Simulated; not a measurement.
**CsBr: the effect of functional**

The system is CsBr.

```xyz
2
Lattice="4.2966 0.0000 0.0000 0.0000 4.2966 0.0000 0.0000 0.0000 4.2966" Properties=species:S:1:pos:R:3 pbc="T T T"
Cs    0.0000    0.0000    0.0000
Br    2.1483    2.1483    2.1483
```

The cell comes from a database or a generator and needn't be the stable form of this composition.

The cell isn't the ideal one: volume scaled by 0.98.

Alike in all runs:

* Program: an electronic-structure code
* Task: single point
* Potentials or basis: all-electron LAPW, scalar-relativistic
* Cutoff: 101 eV (chosen from the basis error)
* Basis error allowed: 0.001 eV/atom
* k mesh: 6 × 6 × 6
* Occupations: fermi-dirac, width 0.05 eV
* Spin: no spin polarisation

```tsv
functional	gap on the mesh (eV)	pressure (GPa)
LDA	?	?
PBEsol	4.31	-0.5
r2SCAN	5.27	0.3
```

**Question.** What does the run with functional LDA give?

**Answer.** gap on the mesh 4.11 eV; pressure -1.8 GPa.

Caveats: spin-orbit coupling is left out, which moves the levels of the heavy elements.

A k mesh can miss the band edges.

Wall-clock times with 2 atoms in the input: PBEsol single point, 4.2 s; LDA single point, 4.5 s; r2SCAN single point, 8.2 s. They ran on one thread of Intel Xeon at 2.7 GHz. This isn't a like-for-like benchmark. The hosts were shared, so the times are rough. The program was a development build.
